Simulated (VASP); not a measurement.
Here is a VASP 6.6.1 calculation.

INCAR

```
PREC = Accurate ; ENCUT = 520
EDIFF = 1E-6 ; ISMEAR = 0
SIGMA = 0.05 ; LREAL = False
LASPH = True ; NELM = 80
ALGO = Normal ; ISIF = 2
LWAVE = False ; LCHARG = False
GGA = PS ; NBANDS = 18
```

Contents of KPOINTS:

```
regular mesh
0
Gamma
  10 10 10
```

File POSCAR:

```
ZnAg
1.0
    3.1579889164      0.0000000000      0.0000000000
    0.0000000000      3.1579889164      0.0000000000
    0.0000000000      0.0000000000      3.1579889164
Zn Ag
1 1
Direct
    0.5000000000      0.5000000000      0.5000000000
    0.0000000000      0.0000000000      0.0000000000
```

Potentials or basis: VASP PAW PBE potentials, release 64 (Zn, Ag).

Run with:

```console
$ cat potpaw_PBE.64/Zn/POTCAR potpaw_PBE.64/Ag/POTCAR > POTCAR
$ mpirun -np 1 vasp_std > vasp.out
```

(1) What does it give for the pressure?

(2) Predict the band gap on the k mesh.

Results:

(1) -3.9 GPa.

(2) none (metal or under the smearing width).

Caveat: the PAW data sets were made with another functional, which shifts forces and pressure a little.

The PBEsol single point behind this (2 atoms in its input) took 10 s of wall time on one MPI rank of Intel Xeon Platinum 8488C (Sapphire Rapids). The host was shared, so the time is rough.
